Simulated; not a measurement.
## GaN: symmetry broken, then relaxed

Theory: DFT PBE, scalar-relativistic, plane waves, PAW. The runs took a 420 eV cutoff, a Γ-centred 6×6×6 mesh and Gaussian smearing (0.05 eV). No spin polarisation. Energies are free energies at this smearing, counted from the undisturbed cell; pressure is positive in compression.

The starting cell (relaxed at this level; this zinc-blende form isn't the usual structure):

```xyz
8
Lattice="4.5485 0.0000 0.0000 0.0000 -4.5485 0.0000 0.0000 0.0000 -4.5485" Properties=species:S:1:pos:R:3 pbc="T T T"
Ga    0.0000    0.0000    0.0000
Ga    2.2742   -2.2742    0.0000
Ga    2.2742    0.0000   -2.2742
Ga    0.0000   -2.2742   -2.2742
N     3.4114   -3.4114   -3.4114
N     1.1371   -1.1371   -3.4114
N     1.1371   -3.4114   -1.1371
N     3.4114   -1.1371   -1.1371
```

The atoms are displaced (Å, in the unstrained cell):

| atom | ux | uy | uz |
| --- | --- | --- | --- |
| Ga1 | 0.022 | -0.018 | -0.041 |
| Ga2 | 0.022 | -0.018 | -0.041 |
| Ga3 | 0.022 | -0.018 | -0.041 |
| Ga4 | 0.022 | -0.018 | -0.041 |
| N5 | -0.022 | 0.018 | 0.041 |
| N6 | -0.022 | 0.018 | 0.041 |
| N7 | -0.022 | 0.018 | 0.041 |
| N8 | -0.022 | 0.018 | 0.041 |

The atoms are then relaxed in that fixed cell.

Task: Does the relaxation return to the undisturbed structure?

Result: Yes (up to a choice of domain or origin): same space group and volume, and an energy 0.0 meV/atom from it. The disturbance itself cost 25.6 meV/atom. The final space group reads F-43m (tolerance 0.05 Å) and the volume changes by 0.00 %.

Final structure:

```yaml
crystal:
  lattice:
    - [4.54848, 0.00000, 0.00000]
    - [0.00000, -4.54848, 0.00000]
    - [0.00000, 0.00000, -4.54848]
  atoms:
    - { symbol: Ga, position: [0.00006, 0.00007, 0.00002] }
    - { symbol: Ga, position: [0.50006, 0.50007, 0.00002] }
    - { symbol: Ga, position: [0.50006, 0.00007, 0.50002] }
    - { symbol: Ga, position: [0.00006, 0.50007, 0.50002] }
    - { symbol: N, position: [0.74994, 0.74993, 0.74998] }
    - { symbol: N, position: [0.24994, 0.24993, 0.74998] }
    - { symbol: N, position: [0.24994, 0.74993, 0.24998] }
    - { symbol: N, position: [0.74994, 0.24993, 0.24998] }
```

The relaxation, step by step (energy from the first step):

| step | ΔE (meV/atom) | largest force component (eV/Å) | pressure (GPa) |
| --- | --- | --- | --- |
| 1 | 0.0 | 0.866 | n/a |
| 2 | -13.1 | 0.613 | n/a |
| 3 | -25.6 | 0.007 | n/a |
| 4 | -25.6 | 0.007 | n/a |

Cost: 3 runs of about 1.4 core-minutes in all, on AMD EPYC 9R45 (Zen 5) (shared hosts).